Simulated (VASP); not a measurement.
# P (Cmce) in VASP: notebook

Aim: see how the results for P move with the level of theory and the settings. Levels: PBEsol, PBE, LDA. Tasks: relaxation of cell and atoms, single point.

All numbers are computed with VASP 6.6.1; they aren't measurements. Logs are shortened: lines on timing, memory, paths and dates and some standing lists are left out, and cuts for length are marked.

### Step 1. The structure

Symmetry: Cmce, No. 64, orthorhombic system. The conventional cell has a = 3.295 Å, b = 10.930 Å, c = 4.544 Å, α = 90.00°, β = 90.00°, γ = 90.00°. Around P (site symmetry m) lie 3 P at 2.20 to 2.25 Å.

### Step 2. Relaxation of cell and atoms, PBEsol

File INCAR:

```
PREC = Accurate ; ENCUT = 600
EDIFF = 1E-6 ; ISMEAR = 0
SIGMA = 0.02 ; LREAL = F
LASPH = T ; NELM = 60
ALGO = Normal ; ISIF = 3
LWAVE = F ; LCHARG = F
GGA = PS ; IBRION = 2
NSW = 60 ; EDIFFG = -0.005
KPAR = 2
```

File KPOINTS:

```
Automatic mesh
0
Gamma
  8 8 6
```

File POSCAR:

```
P
1.0
    1.6477431241     -5.4650377251      0.0000000000
    1.6477431241      5.4650377251      0.0000000000
    0.0000000000      0.0000000000      4.5436355900
P
4
Direct
    0.9041431300      0.0958568700      0.5888151700
    0.0958568700      0.9041431300      0.4111848300
    0.5958568700      0.4041431300      0.0888151700
    0.4041431300      0.5958568700      0.9111848300
```

Potentials or basis: VASP PAW PBE potentials, release 64 (P).

Started as:

```
cat potpaw_PBE.64/P/POTCAR > POTCAR
mpirun -np 2 vasp_std > vasp.out
```

OUTCAR:

```text
PREC = Accurate
   ENCUT = 600
   EDIFF = 1E-6
   ISMEAR = 0
   LREAL = F
   LASPH = T
   NELM = 60
   ISIF = 3
   GGA = PS
   IBRION = 2
   NSW = 60
   EDIFFG = -0.005

 ion  position               nearest neighbor table
   1  0.904  0.096  0.589-   4 2.20   4 2.20   2 2.25
   2  0.096  0.904  0.411-   3 2.20   3 2.20   1 2.25
   3  0.596  0.404  0.089-   2 2.20   2 2.20   4 2.25
   4  0.404  0.596  0.911-   1 2.20   1 2.20   3 2.25

  LATTYP: Found a base centered orthorhombic cell.
 ALAT       =     3.2954862482
 B/A-ratio  =     3.3166806435
 C/A-ratio  =     1.3787451222

  Lattice vectors:

 A1 = (   1.6477431241,  -5.4650377251,   0.0000000000)
 A2 = (   1.6477431241,   5.4650377251,   0.0000000000)
 A3 = (   0.0000000000,   0.0000000000,   4.5436355900)

Analysis of symmetry for initial positions (statically):
=====================================================================
 Subroutine PRICEL returns:
 Original cell was already a primitive cell.

 Routine SETGRP: Setting up the symmetry group for a
 base centered orthorhombic supercell.

 Subroutine GETGRP returns: Found  8 space group operations
 (whereof  4 operations were pure point group operations)
 out of a pool of  8 trial point group operations.

The static configuration has the point symmetry C_2h.
 The point group associated with its full space group is D_2h.

Analysis of symmetry for dynamics (positions and initial velocities):
=====================================================================
 Subroutine PRICEL returns:
 Original cell was already a primitive cell.

 Routine SETGRP: Setting up the symmetry group for a
 base centered orthorhombic supercell.

 Subroutine GETGRP returns: Found  8 space group operations
 (whereof  4 operations were pure point group operations)
 out of a pool of  8 trial point group operations.

The dynamic configuration has the point symmetry C_2h.
 The point group associated with its full space group is D_2h.

 Subroutine INISYM returns: Found  8 space group operations
 (whereof  4 operations are pure point group operations),
 and found     1 'primitive' translations

----------------------------------------------------------------------------------------

                                     Primitive cell

  volume of cell :      81.8307

  direct lattice vectors                    reciprocal lattice vectors
     1.647743124 -5.465037725  0.000000000     0.303445357 -0.091490677  0.000000000
     1.647743124  5.465037725  0.000000000     0.303445357  0.091490677  0.000000000
     0.000000000  0.000000000  4.543635590     0.000000000  0.000000000  0.220088073

  length of vectors
     5.708037731  5.708037731  4.543635590     0.316937894  0.316937894  0.220088073

  position of ions in fractional coordinates (direct lattice)
     0.904143130  0.095856870  0.588815170
     0.095856870  0.904143130  0.411184830
     0.595856870  0.404143130  0.088815170
     0.404143130  0.595856870  0.911184830

  ion indices of the primitive-cell ions
   primitive index   ion index
                 1           1
                 2           2
                 3           3
                 4           4

----------------------------------------------------------------------------------------

 KPOINTS: Automatic mesh

Automatic generation of k-mesh.
 Grid dimensions read from file:
 generate k-points for:    8    8    6

 Generating k-lattice:

  Cartesian coordinates                     Fractional coordinates (reciprocal lattice)
     0.037930670 -0.011436335  0.000000000     0.125000000 -0.000000000  0.000000000
     0.037930670  0.011436335  0.000000000    -0.000000000  0.125000000  0.000000000
     0.000000000  0.000000000  0.036681345     0.000000000  0.000000000  0.166666667

  Length of vectors
     0.039617237  0.039617237  0.036681345

  Shift w.r.t. Gamma in fractional coordinates (k-lattice)
     0.000000000  0.000000000  0.000000000

 Subroutine IBZKPT returns following result:
 ===========================================

 Found     84 irreducible k-points:

 Following reciprocal coordinates:
            Coordinates               Weight
  0.000000  0.000000  0.000000      1.000000
  0.125000  0.000000  0.000000      4.000000
  0.250000  0.000000  0.000000      4.000000
  0.375000  0.000000  0.000000      4.000000
  0.500000  0.000000  0.000000      2.000000
  0.125000  0.125000  0.000000      2.000000
[... 16 lines left out ...]
  0.125000  0.000000  0.166667      8.000000
  0.250000  0.000000  0.166667      8.000000
 [... further k-points ...]
   k-points           NKPTS =     84   k-points in BZ     NKDIM =     84   number of bands    NBANDS=     14
   number of dos      NEDOS =    301   number of ions     NIONS =      4
   total plane-waves  NPLWV =  82944
   dimension x,y,z NGX =    48 NGY =   48 NGZ =   36
   dimension x,y,z NGXF=    96 NGYF=   96 NGZF=   72
   ions per type =               4
   NGX,Y,Z   is equivalent  to a cutoff of  13.98, 13.98, 13.17 a.u.
   NGXF,Y,Z  is equivalent  to a cutoff of  27.96, 27.96, 26.34 a.u.
 SYSTEM =  unknown system
   PREC   = accura    normal or accurate (medium, high low for compatibility)
   ISTART =      0    job   : 0-new  1-cont  2-samecut
   ICHARG =      2    charge: 1-file 2-atom 10-const
   ISPIN  =      1    spin polarized calculation?
   LNONCOLLINEAR =      F non collinear calculations
   LSORBIT =      F    spin-orbit coupling
   LASPH  =      T    aspherical Exc in radial PAW
   ENCUT  =  600.0 eV  44.10 Ry    6.64 a.u.  11.40 11.40  9.07*2*pi/ulx,y,z
   NELM   =     60;   NELMIN=  2; NELMDL= -5     # of ELM steps
   EDIFF  = 0.1E-05   stopping-criterion for ELM
   LREAL  =      F    real-space projection
   EDIFFG = -.5E-02   stopping-criterion for IOM
   NSW    =     60    number of steps for IOM
   IBRION =      2    ionic relax: 0-MD 1-quasi-New 2-CG
   NFREE  =      1    steps in history (QN), initial steepest desc. (CG)
   ISIF   =      3    stress and relaxation
   ISYM   =      2    0-nonsym 1-usesym 2-fastsym
   POTIM  = 0.5000    time-step for ionic-motion
   TEBEG  =    0.0;   TEEND  =   0.0 temperature during run
   PSTRESS=    0.0 pullay stress
   NELECT =      20.0000    total number of electrons
   NUPDOWN=      -1.0000    fix difference up-down
   EMIN   =  10.00;   EMAX   =-10.00  energy-range for DOS
   EFERMI =   0.00;   METHOD = LEGACY
   ISMEAR =     0;   SIGMA  =   0.02  broadening in eV -4-tet -1-fermi 0-gaus
   EFERMI_NEDOS =   21; number of points for ismear=-14 and -15
   IALGO  =     38    algorithm
   IMIX   =      4    mixing-type and parameters
     AMIX     =   0.40;   BMIX     =  1.00
     AMIX_MAG =   1.60;   BMIX_MAG =  1.00
  volume/ion in A,a.u.               =      20.46       138.06
  Fermi-wavevector in a.u.,A,eV,Ry     =   1.023559  1.934246 14.254450  1.047673
  Thomas-Fermi vector in A             =   2.157299
   LORBIT       =      0    0 simple, 1 ext, 2 COOP (PROOUT), +10 PAW based schemes
   GGA     = PS    functional components
   LHFCALC =     F    Hartree Fock is set to
   AEXX    =    0.0000 exact exchange contribution
   IVDW    =     0    specifies the selected vdW correction
   LEPSILON=     F    determine dielectric tensor
   LRPA    =     F    only Hartree local field effects (RPA)
 conjugate gradient relaxation of ions
 non-spin polarized calculation
 Gauss-broadening in eV      SIGMA  =   0.02
  energy-cutoff  :      600.00
  volume of cell :       81.83
 maximum number of plane-waves:      2758
 NGX is ok and might be reduce to    48
   NGX = 23   NGY = 23   NGZ = 19

--------------------------------------- Ionic step        1  -------------------------------------------

 number of electron      20.0000001 magnetization

 Free energy of the ion-electron system (eV)
  ---------------------------------------------------
  ext. energy  EPLUGINS =         0.00000000
  ---------------------------------------------------
  free energy    TOTEN  =       -22.97193461 eV

  energy without entropy =      -22.97188711  energy(sigma->0) =      -22.97191086

------------------------ aborting loop because EDIFF is reached ----------------------------------------

  FORCE on cell =-STRESS in cart. coord.  units (eV):
  Direction    XX          YY          ZZ          XY          YZ          ZX
  --------------------------------------------------------------------------------------
  -------------------------------------------------------------------------------------
  Total       -0.5614686     -0.2179858     -0.2770178      0.0000000      0.0000000      0.0000000
  in kB      -10.9930930     -4.2679820     -5.4237806      0.0000000      0.0000000      0.0000000
  external PRESSURE =      -6.8949519 kB  Pullay stress =       0.0000000 kB
[... 95 lines left out ...]
  FREE ENERGIE OF THE ION-ELECTRON SYSTEM (eV)
  ---------------------------------------------------
  free  energy   TOTEN  =       -22.9893518373 eV

  energy  without entropy=      -22.9893508001  energy(sigma->0) =      -22.98935132

 E-fermi :   6.3419     XC(G=0):  -9.9047

 val. band max:        6.3382497658   @ k =  -0.3750   0.3750   0.0000
 cond. band min:       6.3538538413   @ k =   0.5000   0.3750   0.0000
 fundamental gap:      0.0156040754
 Fermi energy:         6.3419084283

 k-point     1 :       0.0000    0.0000    0.0000
  band No.  band energies     occupation
      1      -9.5184      2.00000
      2      -6.6123      2.00000
      3      -3.0842      2.00000
      4      -0.6134      2.00000
      5       1.2604      2.00000
      6       1.6467      2.00000
      7       2.5362      2.00000
      8       3.3759      2.00000
      9       4.0486      2.00000
     10       5.1434      2.00000
     11       6.9685      0.00000
     12       7.6074      0.00000
     13       8.5335      0.00000
     14       9.5958      0.00000
[... 379 lines left out ...]
      3      -3.6461      2.00000
      4      -0.7577      2.00000
      5       0.1182      2.00000
      6       0.5028      2.00000
      7       2.2199      2.00000
      8       2.8237      2.00000
      9       3.9801      2.00000
     10       4.6776      2.00000
     11       7.4368      0.00000
     12       8.0543      0.00000
     13       8.6246      0.00000
     14       9.8008      0.00000

 [... further k-points ...]

[... ionic steps 4 to 26 ...]

--------------------------------------- Ionic step       27  -------------------------------------------

 number of electron      19.9999999 magnetization

------------------------ aborting loop because EDIFF is reached ----------------------------------------
[... 71 lines left out ...]
--------------------------------------- Ionic step       29  -------------------------------------------

 number of electron      19.9999999 magnetization

 Free energy of the ion-electron system (eV)
  ---------------------------------------------------
  ext. energy  EPLUGINS =         0.00000000
  ---------------------------------------------------
  free energy    TOTEN  =       -23.04801267 eV

  energy without entropy =      -23.04789225  energy(sigma->0) =      -23.04795246

 E-fermi :   7.2030     XC(G=0): -10.3246

 val. band max:        7.1283946426   @ k =   0.5000   0.1250   0.0000
 cond. band min:       7.2030676630   @ k =   0.5000   0.3750   0.0000
 fundamental gap:      0.0746730204
 Fermi energy:         7.2029532961

 k-point     1 :       0.0000    0.0000    0.0000
  band No.  band energies     occupation
      1      -8.7903      2.00000
      2      -5.4956      2.00000
      3      -2.0162      2.00000
      4      -0.0909      2.00000
      5       2.0585      2.00000
      6       2.8753      2.00000
      7       3.1649      2.00000
      8       4.2778      2.00000
      9       4.6080      2.00000
     10       5.8008      2.00000
     11       8.0956      0.00000
     12       8.3769      0.00000
     13       9.0866      0.00000
     14      10.5697      0.00000
[... 422 lines left out ...]
  FREE ENERGIE OF THE ION-ELECTRON SYSTEM (eV)
  ---------------------------------------------------
  free  energy   TOTEN  =       -23.0480126686 eV

  energy  without entropy=      -23.0478922549  energy(sigma->0) =      -23.04795246

 reached required accuracy - stopping structural energy minimisation
```

It took 7.2 min on 2 MPI ranks of Intel Xeon 6975P-C (Granite Rapids), shared host; peak memory 0.32 GiB.

Results:

| Quantity | Value |
| --- | --- |
| Free energy | -23.0480 eV |
| Relaxed volume | 17.89 Å³/atom |
| Relaxed cell | a = 5.393 Å, b = 5.393 Å, c = 4.210 Å, α = 90.00°, β = 90.00°, γ = 144.23° |
| Space group after relaxing (to 0.05 Å) | Cmce (No. 64) |
| Energy gained by relaxing | 19.0 meV/atom |
| Ionic steps | 29 |
| Pressure after relaxing | 0.0 GPa |
| Largest force after relaxing | 0.005 eV/Å |
| Band gap on the k mesh | none (metal or under the smearing width) |

Forces on the atoms (eV/Å):
```
P    0.000 -0.005 -0.001
P    0.000  0.005  0.001
P    0.000  0.005 -0.001
P    0.000 -0.005  0.001
```

The path:
| step | energy change (eV) | largest force (eV/Å) | pressure (GPa) | volume (Å³) |
| --- | --- | --- | --- | --- |
| 1 | 0.0000 | 0.2756 | -0.69 | 81.83 |
| 2 | -0.0143 | 0.1598 | -0.46 | 80.79 |
| 3 | -0.0174 | 0.1887 | -0.27 | 80.02 |
| 4 | -0.0275 | 0.0941 | -0.13 | 79.10 |
| 5 | -0.0345 | 0.0845 | 0.15 | 77.65 |
| 6 | -0.0434 | 0.0499 | -0.03 | 77.14 |
| 7 | -0.0609 | 0.0507 | -0.48 | 75.60 |
| 8 | -0.0598 | 0.1688 | -0.92 | 72.46 |
| 9 | -0.0659 | 0.1077 | -0.72 | 74.12 |
| 10 | -0.0698 | 0.0953 | -0.15 | 72.79 |
| 11 | -0.0702 | 0.1059 | 0.31 | 71.91 |
| 12 | -0.0703 | 0.1003 | 0.18 | 72.16 |
| 13 | -0.0725 | 0.0214 | -0.04 | 71.84 |
| 14 | -0.0728 | 0.0394 | -0.22 | 71.59 |
| 15 | -0.0738 | 0.0745 | 0.02 | 71.06 |
| 16 | -0.0738 | 0.0663 | -0.01 | 71.13 |
| 17 | -0.0746 | 0.0285 | 0.17 | 71.07 |
| 18 | -0.0746 | 0.0276 | 0.25 | 71.05 |
| 19 | -0.0751 | 0.0047 | -0.04 | 71.31 |
| 20 | -0.0751 | 0.0111 | -0.10 | 71.36 |
| 21 | -0.0755 | 0.0169 | -0.08 | 71.40 |
| 22 | -0.0759 | 0.0215 | 0.03 | 71.52 |
| 23 | -0.0760 | 0.0203 | 0.00 | 71.49 |
| 24 | -0.0760 | 0.0206 | 0.00 | 71.49 |
| 25 | -0.0760 | 0.0207 | 0.11 | 71.52 |
| 26 | -0.0760 | 0.0102 | 0.05 | 71.51 |
| 27 | -0.0761 | 0.0068 | 0.00 | 71.58 |
| 28 | -0.0761 | 0.0054 | -0.01 | 71.57 |
| 29 | -0.0761 | 0.0049 | 0.00 | 71.57 |

Final structure:
```
P
1.0
     1.65618   -5.13209    0.00000
     1.65618    5.13209    0.00000
     0.00000    0.00000    4.21002
P
4
Direct
  0.89460 0.10540 0.57344
  0.10540 0.89460 0.42656
  0.60540 0.39460 0.07344
  0.39460 0.60540 0.92656
```

Caveat: the PAW data sets were made with another functional, which shifts forces and pressure a little.

### Step 3. Single point, PBE

File INCAR:

```
PREC = Accurate
ENCUT = 520
EDIFF = 1E-6
ISMEAR = 0
SIGMA = 0.020999999999999998
LREAL = False
LASPH = True
NELM = 100
ALGO = Normal
ISIF = 2
LWAVE = False
LCHARG = False
GGA = PE
```

File KPOINTS:

```
regular mesh
0
Gamma
  8 8 6
```

POSCAR is that of step 2.

Potentials or basis: VASP PAW PBE potentials, release 64 (P).

Started as:

```
cat potpaw_PBE.64/P/POTCAR > POTCAR
mpirun -np 1 vasp_std > vasp.out
```

It took 1.8 min on 1 thread of Intel Xeon Platinum 8259CL at 2.50GHz (Skylake/Cascade Lake), shared host; peak memory 0.26 GiB.

It converged, with:

```
Free energy            : -21.4906 eV
Pressure               : 1.7 GPa
Largest force          : 0.287 eV/Å
Band gap on the k mesh : 0.11 eV, direct
```

Forces on the atoms (eV/Å):
```
P    0.000  0.128 -0.257
P    0.000 -0.128  0.257
P    0.000 -0.128 -0.257
P    0.000  0.128  0.257
```

Stress tensor (GPa, compression positive):
```
1.52 0.00 0.00
0.00 1.64 0.00
0.00 0.00 1.87
```

Levels at points of the mesh, in eV from the valence-band top:
```tsv
k point	band 7	band 8	band 9	band 10	band 11	band 12	band 13	band 14
(0.00, 0.00, 0.00)	-4.08	-2.79	-2.59	-1.23	0.56	1.00	1.89	2.81
(0.50, 0.00, 0.00)	-3.41	-3.41	-2.67	-2.67	0.65	0.65	1.47	1.47
(0.50, 0.50, 0.00)	-4.17	-2.43	-1.60	0.00	0.11	0.77	2.10	2.70
(0.00, 0.00, 0.50)	-3.29	-3.29	-1.68	-1.68	1.42	1.42	2.88	2.88
(0.50, 0.00, 0.50)	-5.33	-5.33	-1.83	-1.83	1.65	1.65	3.41	3.41
(0.50, 0.50, 0.50)	-2.80	-2.80	-1.99	-1.99	1.40	1.40	2.56	2.56
```

A k mesh can miss the band edges. PBE gaps usually lie below the measured ones, often by a third to a half.

[end of part 1 of 2]
